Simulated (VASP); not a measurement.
# HfO2 (Fm-3m) in VASP: dielectric tensor with r2SCAN

Aim: the dielectric tensor of HfO2 with r2SCAN.

Program: VASP 6.6.1. These are calculated values, not measurements. Logs are shortened: lines on timing, memory, paths and dates and some standing lists are left out, and cuts for length are marked.

### 1 The structure

The structure is cubic, space group Fm-3m (No. 225). The conventional cell has a = 5.019 Å, b = 5.019 Å, c = 5.019 Å, α = 90.00°, β = 90.00°, γ = 90.00°. Hf (site symmetry m-3m) has 8 O at 2.17 Å as nearest neighbours. O (site symmetry -43m) has 4 Hf at 2.17 Å as nearest neighbours.

Measurements of this composition are mostly on another form, of space group No. 14.

### 2 Dielectric tensor, r2SCAN

Contents of INCAR:

```
SYSTEM = HfO2
ALGO = Normal
EDIFF = 1E-8
ENCUT = 520
ISIF = 2
ISMEAR = 0
LASPH = .True.
LCALCEPS = .True.
LCHARG = .False.
LMIXTAU = .True.
LREAL = .False.
LWAVE = .False.
METAGGA = R2SCAN
NELM = 80
PREC = Accurate
SIGMA = 0.02
```

Contents of KPOINTS:

```
k-points
0
Gamma
  8 8 8
  0 0 0
```

Contents of POSCAR:

```
HfO2
1.0
    0.0000000000      2.5093900000      2.5093900000
    2.5093900000      0.0000000000      2.5093900000
    2.5093900000      2.5093900000      0.0000000000
Hf O
1 2
Direct
    0.0000000000      0.0000000000      0.0000000000
    0.7500000000      0.7500000000      0.7500000000
    0.2500000000      0.2500000000      0.2500000000
```

Potentials or basis: VASP PAW PBE potentials, release 64 (Hf_pv, O).

Run with:

```sh
$ cat potpaw_PBE.64/Hf_pv/POTCAR potpaw_PBE.64/O/POTCAR > POTCAR
$ mpirun -np 1 vasp_std > vasp.out
```

OUTCAR:

```text
SYSTEM = HfO2
   EDIFF = 1E-8
   ENCUT = 520
   ISIF = 2
   ISMEAR = 0
   LASPH = .True.
   LREAL = .False.
   METAGGA = R2SCAN
   NELM = 80
   PREC = Accurate

 ion  position               nearest neighbor table
   1  0.000  0.000  0.000-   2 2.17   2 2.17   2 2.17   2 2.17   3 2.17   3 2.17   3 2.17   3 2.17

   2  0.750  0.750  0.750-   1 2.17   1 2.17   1 2.17   1 2.17
   3  0.250  0.250  0.250-   1 2.17   1 2.17   1 2.17   1 2.17

  LATTYP: Found a face centered cubic cell.
 ALAT       =     5.0187800000

  Lattice vectors:

 A1 = (   0.0000000000,   2.5093900000,   2.5093900000)
 A2 = (   2.5093900000,   0.0000000000,   2.5093900000)
 A3 = (   2.5093900000,   2.5093900000,   0.0000000000)

Analysis of symmetry for initial positions (statically):
=====================================================================
 Subroutine PRICEL returns:
 Original cell was already a primitive cell.

 Routine SETGRP: Setting up the symmetry group for a
 face centered cubic supercell.

 Subroutine GETGRP returns: Found 48 space group operations
 (whereof 48 operations were pure point group operations)
 out of a pool of 48 trial point group operations.

The static configuration has the point symmetry O_h .

Analysis of symmetry for dynamics (positions and initial velocities):
=====================================================================
 Subroutine PRICEL returns:
 Original cell was already a primitive cell.

 Routine SETGRP: Setting up the symmetry group for a
 face centered cubic supercell.

 Subroutine GETGRP returns: Found 48 space group operations
 (whereof 48 operations were pure point group operations)
 out of a pool of 48 trial point group operations.

The dynamic configuration has the point symmetry O_h .

 Subroutine INISYM returns: Found 48 space group operations
 (whereof 48 operations are pure point group operations),
 and found     1 'primitive' translations

----------------------------------------------------------------------------------------

                                     Primitive cell

  volume of cell :      31.6034

  direct lattice vectors                    reciprocal lattice vectors
     0.000000000  2.509390000  2.509390000    -0.199251611  0.199251611  0.199251611
     2.509390000  0.000000000  2.509390000     0.199251611 -0.199251611  0.199251611
     2.509390000  2.509390000  0.000000000     0.199251611  0.199251611 -0.199251611

  length of vectors
     3.548813371  3.548813371  3.548813371     0.345113914  0.345113914  0.345113914

  position of ions in fractional coordinates (direct lattice)
     0.000000000  0.000000000  0.000000000
     0.750000000  0.750000000  0.750000000
     0.250000000  0.250000000  0.250000000

  ion indices of the primitive-cell ions
   primitive index   ion index
                 1           1
                 2           2
                 3           3

----------------------------------------------------------------------------------------

 KPOINTS: k-points

Automatic generation of k-mesh.
 Grid dimensions read from file:
 generate k-points for:    8    8    8

 Generating k-lattice:

  Cartesian coordinates                     Fractional coordinates (reciprocal lattice)
    -0.024906451  0.024906451  0.024906451     0.125000000  0.000000000  0.000000000
     0.024906451 -0.024906451  0.024906451     0.000000000  0.125000000  0.000000000
     0.024906451  0.024906451 -0.024906451     0.000000000  0.000000000  0.125000000

  Length of vectors
     0.043139239  0.043139239  0.043139239

  Shift w.r.t. Gamma in fractional coordinates (k-lattice)
     0.000000000  0.000000000  0.000000000

 Subroutine IBZKPT returns following result:
 ===========================================

 Found     29 irreducible k-points:

 Following reciprocal coordinates:
            Coordinates               Weight
  0.000000  0.000000  0.000000      1.000000
[... 43 lines left out ...]
   LREAL  =      F    real-space projection
   EDIFFG = 0.1E-06   stopping-criterion for IOM
   NSW    =      0    number of steps for IOM
   IBRION =     -1    ionic relax: 0-MD 1-quasi-New 2-CG
   NFREE  =      0    steps in history (QN), initial steepest desc. (CG)
   ISIF   =      2    stress and relaxation
   ISYM   =      2    0-nonsym 1-usesym 2-fastsym
   POTIM  = 0.5000    time-step for ionic-motion
   TEBEG  =    0.0;   TEEND  =   0.0 temperature during run
   PSTRESS=    0.0 pullay stress
   NELECT =      22.0000    total number of electrons
   NUPDOWN=      -1.0000    fix difference up-down
   EMIN   =  10.00;   EMAX   =-10.00  energy-range for DOS
   EFERMI =   0.00;   METHOD = LEGACY
   ISMEAR =     0;   SIGMA  =   0.02  broadening in eV -4-tet -1-fermi 0-gaus
   EFERMI_NEDOS =   21; number of points for ismear=-14 and -15
   IALGO  =     38    algorithm
   IMIX   =      4    mixing-type and parameters
     AMIX     =   0.40;   BMIX     =  1.00
     AMIX_MAG =   1.60;   BMIX_MAG =  1.00
  volume/ion in A,a.u.               =      10.53        71.09
  Fermi-wavevector in a.u.,A,eV,Ry     =   1.450900  2.741804 28.641782  2.105112
  Thomas-Fermi vector in A             =   2.568459
   LORBIT       =      0    0 simple, 1 ext, 2 COOP (PROOUT), +10 PAW based schemes
   METAGGA = R2SCAN    functional components
   LHFCALC =     F    Hartree Fock is set to
   AEXX    =    0.0000 exact exchange contribution
   IVDW    =     0    specifies the selected vdW correction
   LEPSILON=     F    determine dielectric tensor
   LRPA    =     F    only Hartree local field effects (RPA)
   LRPA       =     F
 non-spin polarized calculation
 Gauss-broadening in eV      SIGMA  =   0.02
  energy-cutoff  :      520.00
  volume of cell :       31.60
 maximum number of plane-waves:       877
 NGX is ok and might be reduce to    28
   NGX = 13   NGY = 13   NGZ = 13

 Total electronic dipole moment: p[elc]=(    -0.00000    -0.00000    -0.00000 ) |e| Angst

 number of electron      21.9999997 magnetization

 Free energy of the ion-electron system (eV)
  ---------------------------------------------------
  ext. energy  EPLUGINS =         0.00000000
  ---------------------------------------------------
  free energy    TOTEN  =       -68.54975153 eV

  energy without entropy =      -68.54975153  energy(sigma->0) =      -68.54975153

 E-fermi :   4.2731     XC(G=0): -12.7564

 val. band max:        4.1721794516   @ k =   0.5000   0.5000   0.0000
 cond. band min:   10000.0000000000   @ k =   0.0000   0.0000   0.0000
 fundamental gap:   9995.8278205484
 Fermi energy:         4.2731120465

 k-point     1 :       0.0000    0.0000    0.0000
  band No.  band energies     occupation
      1     -26.3373      2.00000
      2     -26.3373      2.00000
      3     -26.3373      2.00000
      4     -15.7498      2.00000
      5     -12.5949      2.00000
      6      -1.4628      2.00000
      7      -1.4628      2.00000
      8      -1.4628      2.00000
      9       3.5205      2.00000
     10       3.5205      2.00000
     11       3.5205      2.00000
     12   10000.0000      0.00000
     13   10000.0000      0.00000
     14   10000.0000      0.00000
[... 401 lines left out ...]
      2     -26.5425      2.00000
      3     -26.4249      2.00000
      4     -14.0938      2.00000
      5     -13.4867      2.00000
      6      -0.8925      2.00000
      7      -0.4774      2.00000
      8       0.4853      2.00000
      9       1.8329      2.00000
     10       2.7459      2.00000
     11       2.8686      2.00000
     12   10000.0000      0.00000
     13   10000.0000      0.00000
     14   10000.0000      0.00000
     15   10000.0000      0.00000

 [... further k-points ...]

------------------------ aborting loop because EDIFF is reached ----------------------------------------

            Ionic dipole moment: p[ion]=(     0.00000     0.00000     0.00000 ) |e| Angst

 Total electronic dipole moment: p[elc]=(     0.00000     0.00000     0.00674 ) |e| Angst

 MACROSCOPIC STATIC DIELECTRIC TENSOR (including local field effects)
 ------------------------------------------------------
           4.861720    -0.000000    -0.000000
           0.000000     4.861720    -0.000000
           0.000000     0.000000     4.861720
 ------------------------------------------------------

 PIEZOELECTRIC TENSOR (including local field effects) (e Angst)
          XX          YY          ZZ          XY          YZ          ZX
  --------------------------------------------------------------------------------
  x     0.00000     0.00000     0.00000     0.00000     0.00000     0.00000
  y     0.00000     0.00000     0.00000     0.00000     0.00000     0.00000
  z     0.00000     0.00000     0.00000     0.00000     0.00000     0.00000

 PIEZOELECTRIC TENSOR (including local field effects) (C/m^2)
          XX          YY          ZZ          XY          YZ          ZX
  --------------------------------------------------------------------------------
  x     0.00000     0.00000     0.00000     0.00000     0.00000     0.00000
  y     0.00000     0.00000     0.00000     0.00000     0.00000     0.00000
  z     0.00000     0.00000     0.00000     0.00000     0.00000     0.00000

 BORN EFFECTIVE CHARGES (including local field effects) (in |e|, cummulative output)
 ---------------------------------------------------------------------------------
 ion    1
    1     5.48101    -0.00000     0.00000
    2    -0.00000     5.48101    -0.00000
    3    -0.00000    -0.00000     5.48101
 ion    2
    1    -2.74051    -0.00000    -0.00000
    2    -0.00000    -2.74051    -0.00000
    3     0.00000     0.00000    -2.74051
 ion    3
    1    -2.74051    -0.00000     0.00000
    2     0.00000    -2.74051    -0.00000
    3     0.00000    -0.00000    -2.74051

  FORCE on cell =-STRESS in cart. coord.  units (eV):
  Direction    XX          YY          ZZ          XY          YZ          ZX
  --------------------------------------------------------------------------------------
  -------------------------------------------------------------------------------------
  Total        0.4934612      0.4934612      0.4934612      0.0000000      0.0000000      0.0000000
  in kB       25.0166499     25.0166499     25.0166499      0.0000000      0.0000000      0.0000000
  external PRESSURE =      25.0166499 kB  Pullay stress =       0.0000000 kB

 VOLUME and BASIS-vectors are now :
 -----------------------------------------------------------------------------
  energy-cutoff  :      520.00
  volume of cell :       31.60
      direct lattice vectors                 reciprocal lattice vectors
     0.000000000  2.509390000  2.509390000    -0.199251611  0.199251611  0.199251611
     2.509390000  0.000000000  2.509390000     0.199251611 -0.199251611  0.199251611
     2.509390000  2.509390000  0.000000000     0.199251611  0.199251611 -0.199251611

 POSITION                                       TOTAL-FORCE (eV/Angst)
 -----------------------------------------------------------------------------------
      0.00000      0.00000      0.00000         0.000000     -0.000000      0.000000
      3.76408      3.76408      3.76408        -0.000000     -0.000000     -0.000000
      1.25469      1.25469      1.25469         0.000000      0.000000      0.000000
 -----------------------------------------------------------------------------------
    total drift:                                0.000000      0.000000      0.000000

  FREE ENERGIE OF THE ION-ELECTRON SYSTEM (eV)
  ---------------------------------------------------
  free  energy   TOTEN  =       -68.5497515302 eV

  energy  without entropy=      -68.5497515302  energy(sigma->0) =      -68.54975153
```

It took 45 min on 1 thread of AMD EPYC 9R45 (Zen 5), shared host; peak memory 0.4 GiB.

What came out:

| Item | Value |
| --- | --- |
| Band gap on the k mesh | 4.38 eV, direct |
| Electronic dielectric tensor (diagonal) | 4.86 |
| Born charges (mean of the diagonal) | Hf +5.48; O -2.74 e |

Levels at points of the mesh, in eV from the valence-band top:
| k point | band 7 | band 8 | band 9 | band 10 | band 11 | band 12 | band 13 | band 14 | band 15 |
| --- | --- | --- | --- | --- | --- | --- | --- | --- | --- |
| (0.00, 0.00, 0.00) | -5.63 | -5.63 | -0.65 | -0.65 | -0.65 | 4.48 | 4.48 | 6.72 | 11.40 |
| (0.50, 0.00, 0.00) | -4.53 | -3.11 | -2.88 | -1.93 | -1.93 | 5.22 | 5.22 | 7.79 | 9.73 |
| (0.50, 0.50, 0.00) | -3.65 | -3.65 | -1.61 | -1.61 | 0.00 | 4.38 | 6.18 | 7.46 | 8.95 |

Electronic dielectric tensor:
```
4.86 0.00 0.00
0.00 4.86 0.00
0.00 0.00 4.86
```

Born effective charge tensors (e):
atom 1, Hf
```
5.48 0.00 0.00
0.00 5.48 0.00
0.00 0.00 5.48
```
atom 2, O
```
-2.74  0.00  0.00
 0.00 -2.74  0.00
 0.00  0.00 -2.74
```
atom 3, O
```
-2.74  0.00  0.00
 0.00 -2.74  0.00
 0.00  0.00 -2.74
```

Dipole moments of the cell (e·Å, modulo the quantum): ionic 0.000, 0.000, 0.000; electronic 0.000, 0.000, 0.007

Caveat: the PAW data sets were made with another functional, which shifts forces and pressure a little; spin-orbit coupling is left out, which moves the levels of the heavy elements.
